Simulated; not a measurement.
**BeNi: the effect of fixed moment**

The system is BeNi.

```
Ni Be
1.0
     2.58700    0.00000    0.00000
     0.00000    2.58700    0.00000
     0.00000    0.00000    2.58700
Ni Be
1 1
Direct
  0.50000 0.50000 0.50000
  0.00000 0.00000 0.00000
```

The cell comes from a database or a generator and needn't be the stable form of this composition.

Alike in all runs:

* Program: an electronic-structure code
* Task: single point
* Functional: PBEsol
* Potentials or basis: built-in PAW
* Cutoff: 420 eV (not typed: the program's choice for these potentials)
* k mesh: 9 × 9 × 9
* Occupations: fermi-dirac, width 0.05 eV

| fixed moment | spin | starting moments | energy over the lowest run (meV/atom) | pressure (GPa) |
| --- | --- | --- | --- | --- |
| 0 | collinear spin, program default start | - | 0.0 | -0.8 |
| 0.2 | collinear spin, ferromagnetic start | [0.2, 0.0] μB | 6.2 | -0.4 |
| 0.5 | collinear spin, ferromagnetic start | [0.5, 0.0] μB | 51.7 | 1.1 |
| 0.8 | collinear spin, ferromagnetic start | [0.8, 0.0] μB | 165.5 | 3.8 |
| 1 | collinear spin, ferromagnetic start | [1.0, 0.0] μB | 266.2 | 6.1 |
| 1.2 | collinear spin, ferromagnetic start | [1.2, 0.0] μB | ? | ? |
| 1.5 | collinear spin, ferromagnetic start | [1.5, 0.0] μB | 599.4 | 12.8 |
| 2 | collinear spin, ferromagnetic start | [2.0, 0.0] μB | 1165.1 | 21.8 |

Task: What does the run with fixed moment 1.2 give?

Result: Energy over the lowest run 380.2 meV/atom; pressure 8.6 GPa.

Worked out: A parabola through the other rows of the energy over the lowest run, of slope 703 meV/atom per unit of fixed moment there, gives 385.2 meV/atom, against the run's 380.2. A parabola through the other rows of the pressure, of slope 13.2 GPa per unit of fixed moment there, gives 8.4 GPa, against the run's 8.6.

Caveats: the total moment is fixed, so each spin has its own Fermi level; the PAW data sets come from PBE, with cores solved anew for the run's functional, which leaves a small shift of forces and pressure; the thresholds are loose for stress.

Cost: 8 timed runs behind this (PBEsol single point; inputs of 2 atoms) needed 0.51 to 1.2 s of wall time each (median 0.9 s), on 2 threads of Arm Neoverse V2. Launch command: `dft run input.yaml --threads 2 --pin off --max-ram 5632MiB --backend cpu --events-out ev --progress --plain --runs-dir out`. The hosts were shared, so the times are rough. The program was a development build.
